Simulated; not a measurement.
A plane-wave DFT run (scalar-relativistic PAW potentials unless the input names others): input and command.

```yaml
crystal:
  lattice:
    - [2.7382932912, 0.0, 0.0]
    - [0.0, 2.7382932912, 0.0]
    - [0.0, 0.0, 3.7287613545]
  atoms:
    - { symbol: Fe, position: [0.0, 0.0, 0.0], spin: 3.28 }
    - { symbol: Pt, position: [0.5, 0.5, 0.5], spin: 0.42 }
basis:
  ecutwfc: 420
kpoints:
  mp_grid: { grid: [18, 18, 14] }
hamiltonian:
  xc: pbe
scf:
  occupations: { method: gaussian, width: 0.1 }
  max_iter: 50
output:
  forces: true
  eigenvalues: true
  stress: true
magnetization:
  spin_polarized: true
total_charge: 10
```

```bash
dft run input.yaml --threads 1 --pin off --max-ram 2560MiB --backend cpu --events-out ev --progress --plain --runs-dir out
```

Abridged log:
```
Pseudopotentials: kind: paw
Pseudopotential: Fe, paw, valence charge 16, recommended cutoff 420 eV (normal)
Pseudopotential: Pt, paw, valence charge 18, recommended cutoff 420 eV (normal)
Functional definition: PBE
Crystal: 2 atoms, lattice volume = 27.959 Å³
Basis set: ecut = 420 eV, 553 PW (Γ), exchange–correlation on 40×40×50 points (8 copies of the dense FFT grid, shifted against one another)
Bands: 18, of which v1, the nominal top of the filled ones, is band 12 counted from 1 (11 counted from 0)
Symmetry: 16 space group operations
Space group: P4/mmm (ITA 123), of the structure as read, at distance tolerance 3.0e-5 Å
Magnetic group: BNS 123.339 (UNI 999), of the structure as read, at distance tolerance 3.0e-5 Å
k-points: 440 of 4536
Initial density: superposition of atomic densities (chi_scale 0.1, normalization cell)
Starting moments: Σ|m| = 3.7 μB on 2 of 2 sites
Initial wavefunctions: pseudopotential atomic-orbital guess
Functional: x = pbe(κ = 0.804, μ = 0.21951497), c = pbe(β = 0.06672455)
SCF iter   1: F=—  HF=-17181.682439 eV  |F-HF|=—  |Δ(HF+E_count)|=         —  Δρ=7.97e-1 (↑7.18e-1 ↓7.97e-1) dr2=5.20e2  dr2_m=1.19e0  M=2.000 μB ∫|m|=2.011 μB  β_m=0.30  ethr=3.10e-3  ⟨swp⟩=5.9  Hψ=83965  notcnv=0
Mixer restart at iter 1: flushing history
SCF iter   2: F=—  HF=-17168.570473 eV  |F-HF|=—  |Δ(HF+E_count)|=    1.31e1  Δρ=6.59e-1 (↑6.59e-1 ↓2.30e-1) dr2=2.35e2  dr2_m=2.05e1  M=2.536 μB ∫|m|=3.089 μB  β_m=0.25  ethr=3.10e-3  ⟨swp⟩=8.3  Hψ=65153  notcnv=0  defer=1120
SCF iter   3: F=—  HF=-17167.545640 eV  |F-HF|=—  |Δ(HF+E_count)|=    1.02e0  Δρ=4.01e-1 (↑4.01e-1 ↓1.22e-1) dr2=2.52e1  dr2_m=1.40e1  M=8.000 μB ∫|m|=8.000 μB  β_m=0.33  ethr=3.10e-3  ⟨swp⟩=5.4  Hψ=159563  notcnv=0
automatic band count: the SCF goes on with 22 bands, as 18 were too few: the levels above may hold too much charge
SCF iter   4: F=—  HF=-17168.595650 eV  |F-HF|=—  |Δ(HF+E_count)|=    1.05e0  Δρ=2.25e-1 (↑2.25e-1 ↓8.28e-2) dr2=6.79e0  dr2_m=5.30e0  M=8.000 μB ∫|m|=8.000 μB  β_m=0.55  ethr=3.10e-3  ⟨swp⟩=3.0  Hψ=50519  notcnv=0  defer=1564
SCF iter   5: F=—  HF=-17174.584195 eV  |F-HF|=—  |Δ(HF+E_count)|=    5.99e0  Δρ=4.21e-2 (↑4.21e-2 ↓3.29e-2) dr2=7.43e-1  dr2_m=1.72e-1  M=8.000 μB ∫|m|=8.000 μB  β_m=0.77  ethr=3.10e-3  ⟨swp⟩=3.7  Hψ=50517  notcnv=0  defer=1565
SCF iter   6: F=—  HF=-17175.215092 eV  |F-HF|=—  |Δ(HF+E_count)|=   6.31e-1  Δρ=1.85e-2 (↑1.85e-2 ↓1.44e-2) dr2=8.14e-2  dr2_m=4.72e-2  M=8.000 μB ∫|m|=8.000 μB  β_m=0.89  ethr=3.10e-3  ⟨swp⟩=2.8  Hψ=37256  notcnv=0  defer=1544
SCF iter   7: F=—  HF=-17175.189051 eV  |F-HF|=—  |Δ(HF+E_count)|=   2.60e-2  Δρ=1.18e-2 (↑1.18e-2 ↓8.48e-3) dr2=5.43e-3  dr2_m=2.02e-2  M=8.000 μB ∫|m|=8.000 μB  β_m=0.94  ethr=3.39e-4  ⟨swp⟩=2.6  Hψ=39776  notcnv=0  defer=1544
SCF iter   8: F=—  HF=-17175.194866 eV  |F-HF|=—  |Δ(HF+E_count)|=   5.82e-3  Δρ=9.03e-3 (↑9.03e-3 ↓5.16e-3) dr2=2.49e-3  dr2_m=1.24e-2  M=8.000 μB ∫|m|=8.000 μB  β_m=0.97  ethr=2.26e-5  ⟨swp⟩=2.0  Hψ=36520  notcnv=0  defer=1544
   ...
SCF iter  17: F=—  HF=-17174.006374 eV  |F-HF|=—  |Δ(HF+E_count)|=         —  Δρ=6.70e-3 (↑5.83e-3 ↓6.70e-3) dr2=3.19e-3  dr2_m=7.34e-3  M=0.419 μB ∫|m|=7.506 μB  ethr=1.99e-4  ⟨swp⟩=1.8  Hψ=26142  notcnv=0  defer=2458
Mixer restart at iter 17: flushing history
SCF iter  18: F=—  HF=-17173.941145 eV  |F-HF|=—  |Δ(HF+E_count)|=         —  Δρ=1.14e-3 (↑7.63e-4 ↓1.14e-3) dr2=1.53e-4  dr2_m=1.01e-4  M=8.000 μB ∫|m|=8.000 μB  β_m=0.48  ethr=2.38e-8  ⟨swp⟩=4.1  Hψ=52649  notcnv=0  defer=915
SCF iter  19: F=—  HF=-17173.941168 eV  |F-HF|=—  |Δ(HF+E_count)|=   2.24e-5  Δρ=9.84e-4 (↑9.84e-4 ↓5.48e-4) dr2=1.60e-4  dr2_m=1.20e-4  M=8.000 μB ∫|m|=8.000 μB  β_m=0.63  ethr=2.38e-8  ⟨swp⟩=2.0  Hψ=36547  notcnv=0  defer=927
SCF iter  20: F=—  HF=-17173.941208 eV  |F-HF|=—  |Δ(HF+E_count)|=   4.05e-5  Δρ=1.37e-3 (↑1.37e-3 ↓2.94e-4) dr2=6.95e-4  dr2_m=9.11e-5  M=8.000 μB ∫|m|=8.000 μB  β_m=0.31  ethr=2.38e-8  ⟨swp⟩=2.5  Hψ=32123  notcnv=0  defer=908  recentre
SCF iter  21: F=—  HF=-17173.941184 eV  |F-HF|=—  |Δ(HF+E_count)|=   2.39e-5  Δρ=2.68e-4 (↑2.68e-4 ↓2.12e-4) dr2=4.00e-6  dr2_m=9.07e-6  M=8.000 μB ∫|m|=8.000 μB  β_m=0.61  ethr=2.38e-8  ⟨swp⟩=2.3  Hψ=30638  notcnv=0  defer=920
SCF iter  22: F=—  HF=-17173.941185 eV  |F-HF|=—  |Δ(HF+E_count)|=   3.77e-7  Δρ=8.12e-5 (↑8.12e-5 ↓1.88e-5) dr2=1.55e-6  dr2_m=5.58e-7  M=8.000 μB ∫|m|=8.000 μB  β_m=0.61  ethr=1.67e-8  ⟨swp⟩=2.1  Hψ=28258  notcnv=0  defer=918
SCF iter  23: F=—  HF=-17173.941185 eV  |F-HF|=—  |Δ(HF+E_count)|=   2.08e-8  Δρ=9.76e-6 (↑9.76e-6 ↓1.66e-6) dr2=5.83e-9  dr2_m=7.44e-9  M=8.000 μB ∫|m|=8.000 μB  β_m=0.81  ethr=6.48e-9  ⟨swp⟩=1.0  Hψ=19366  notcnv=0  defer=918
SCF iter  24: F=-17173.941185 eV  HF=-17173.941185 eV  |F-HF|=3.33e-8  |Δ(HF+E_count)|=   8.71e-9  Δρ=1.04e-5 (↑1.04e-5 ↓5.20e-7) dr2=3.62e-8  dr2_m=6.63e-9  M=8.000 μB ∫|m|=8.000 μB  ethr=2.43e-11  ⟨swp⟩=4.1  Hψ=66668  notcnv=0
SCF 1 converged in 24 iterations: F = -17173.941185 eV  dr2 = 3.62e-8
the SCF closed 1251.26 meV above the free energy of iteration 12 of the SCF that came to this state, or of a state that it met there and left: the closed state is not the lowest of this functional
SCF converged after 24 iterations
Magnetization: 8.0000 μB (16.0000 up, 8.0000 down)
Absolute magnetization: 8.0004 μB (∫|ρ↑−ρ↓|, with the PAW one-centre terms)
Spin contamination: 0.0007 ħ² per cell (⟨S²⟩ above its minimum at these occupations)
Per-site moments (μB) at R_I (Å): [(3.68716325, 1.10877670), (3.89380900, 1.10877670)]
Free energy (F): -17173.941185 eV
Harris-Foulkes:  -17173.941185 eV  (|F-HF|=3.33e-8)
Internal energy: -17173.918506 eV  (E = F + TS)
E sigma→0 (E₀):  -17173.929845 eV
Entropy (-TS):   -0.022679 eV (-11.339 meV/atom)
Fermi energy:    12.591146 eV
--- Forces (eV/Å), atoms counted from 1 ---
  atom   1  Fe     0.00000000     0.00000000     0.00000000
  atom   2  Pt     0.00000000     0.00000000     0.00000000
--- Stress (GPa, compression-positive) ---
      177.053622       0.000000       0.000000
        0.000000     177.053622       0.000000
        0.000000       0.000000     154.637684
  P = ⅓ Tr σ = 169.5816 GPa (1695.816 kbar)
```

Find the fault.

The fault is a net charge on a solid that should be neutral, 10 electrons a cell too few, offset by a uniform background, so that energy and pressure hang on that convention (total_charge: not typed → 10, the first being the value of the sound run). Setting it back cures it. The run converged all the same, with a total energy on another zero, pressure 169.58 GPa (with the neutralising background of the charged cell), largest force 0.000 eV/Å, no gap on the mesh, so convergence alone doesn't show that an input is right. A reference run on usual settings, whose relaxation ended at this geometry, converged, and the end of its own relaxation has pressure 0.67 GPa, largest force 0.000 eV/Å, no gap on the mesh (its cell was held, or driven to that pressure on purpose).

Time: 4.1 min on 1 thread of AMD EPYC (Zen 3), with other jobs on the host, peak memory 0.86 GiB.